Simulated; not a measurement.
## CsAu under pressure

Method: DFT PBE, scalar-relativistic, plane waves, PAW. Settings: 420 eV cutoff, 6×6×6 k-mesh, Gaussian smearing of 0.02 eV, no spin polarisation.

The relaxed crystal:

```
CELL_PARAMETERS angstrom
4.37288 0.00000 0.00000
0.00000 4.37288 0.00000
0.00000 0.00000 4.37288
ATOMIC_POSITIONS crystal
Cs 0.50000 0.50000 0.50000
Au 0.00000 0.00000 0.00000
```

Cell and atoms are relaxed at each pressure within the symmetry of the start, at zero temperature, so transitions that lower the symmetry aren't seen. The k-mesh given is that at zero pressure and may differ at others. a, b and c are the lengths of the cell vectors above. Gaps are Kohn–Sham gaps over the whole zone.

Spin-orbit coupling is left out, which matters for the bands and energies of heavy elements.

```csv
P (GPa),V (Å³/atom),V/V0,a (Å),b (Å),c (Å)
0,41.81,1.000,4.373,4.373,4.373
3,34.74,0.831,4.111,4.111,4.111
8,29.85,0.714,3.908,3.908,3.908
15,26.45,0.633,3.754,3.754,3.754
30,22.71,0.543,3.568,3.568,3.568
60,19.20,0.459,3.374,3.374,3.374
```

(1) What bulk modulus and pressure derivative fit these points?

(2) What does pressure do to the gap?

## Answers

(1) A third-order Birch–Murnaghan fit gives B0 = 10 GPa and B0' = 5.3.

(2) The gaps are 1.08 eV at 0 GPa, 0.82 eV at 3 GPa, 0.60 eV at 8 GPa, 0.25 eV at 15 GPa, metal at 30 GPa, metal at 60 GPa. It closes between 15 and 30 GPa.

Time and hardware: 9 of the runs behind this (inputs of 2 atoms) took 2.6 to 14 s of wall time each (median 7.5 s), on one thread of Intel Xeon at 2.5 GHz (Skylake/Cascade Lake), where recorded. Of these: PBE cell relaxation, 8.9 s. Some hosts were shared with other jobs. The program was a development build.
